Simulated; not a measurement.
# Mo3S4 and a variant

Base: a COD entry whose atoms were relaxed with PBE, the cell held.

```xyz
14
Lattice="4.6000 2.6558 3.6267 -4.6000 2.6558 3.6267 0.0000 -5.3116 3.6267" Properties=species:S:1:pos:R:3 pbc="T T T"
Mo   -0.8903   -1.2865    4.2372
Mo    1.5593   -0.1278    4.2372
Mo   -0.6690    1.4142    4.2372
Mo    0.8903    1.2865    6.6428
Mo   -1.5593    0.1278    6.6428
Mo    0.6690   -1.4142    6.6428
S     0.0000    0.0000    2.3866
S     0.0000    0.0000    8.4934
S     1.1750   -2.5293    4.5503
S     1.6029    2.2823    4.5503
S    -2.7779    0.2470    4.5503
S    -1.1750    2.5293    6.3297
S    -1.6029   -2.2823    6.3297
S     2.7779   -0.2470    6.3297
```

Sites (sets of like atoms) are named by element and the number of their first atom in this list.

Computed with an electronic-structure code: DFT, PBE, plane waves and PAW, scalar-relativistic, 420 eV cutoff, Γ-centred 6×6×6 k-points, Fermi–Dirac smearing 0.05 eV.

(1) Variant: z compressed by 1 %, ions relaxed. What happens to the gradients (10²¹ V/m²)?

Answers

(1) 

```
site                 atoms  V_zz base  η base  V_zz variant  η variant
  Mo      1, 2, 3, 4, 5, …       2.38    0.61          2.75       0.53
  S7                  7, 8      -1.19    0.00         -1.13       0.00
  S9  9, 10, 11, 12, 13, …      -4.26    0.88         -4.25       0.92
```

The largest change of V_zz is on Mo, from 2.38 to 2.75. In per cent, |V_zz| changes by +16 on Mo, 0 on S (all sites that start above 2).

The run finds no gap above 0.1 eV (a metal, or nearly one), so the gradients can move by 10 % or more with the k-mesh. Without spin–orbit coupling (the program notes it for Mo) the gradients can shift by some per cent, and by up to a factor of two, as the program warns.

Run times: of two timed runs behind this (inputs of 14 atoms), the shorter took 46 s of wall time and the longer 70 s, on 4 threads of Intel Xeon Platinum 8259CL (Skylake/Cascade Lake). Launch command: `dft run input.yaml --threads 4 --pin off --max-ram 8192MiB --backend cpu --events-out ev --progress --plain --runs-dir out`. The hosts were shared, so the times are rough. The program was a development build.
